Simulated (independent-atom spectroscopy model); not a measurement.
k-ratios are calculated against notional pure-element standards by Monte Carlo with 8000 tracks; absorption is included, secondary fluorescence is not, and H to Be give no line.

**Question.** At 20 keV and take-off angle 40° a compound of density 7.493 g/cm³ gives the k-ratios Ho Lα 0.253, Tl Mα 0.253, Te Lα 0.354. It holds only these elements. What is its simplest formula?

**Answer.** The composition follows by iterating the matrix correction: HoTlTe₂, with mass fractions Ho 26.4 %, Tl 32.7 %, Te 40.9 %. The matrix corrections, mass fraction over k-ratio, are Ho 1.04, Tl 1.29, Te 1.15; the escaping fractions of the generated X-rays are Ho 0.89, Tl 0.54, Te 0.72.

Run: 0.83 s of CPU time on 1 thread of Intel(R) Xeon(R) Processor @ 2.60GHz (shared host), peak memory 0.87 GiB. The time includes the standards where they had not yet been cached.
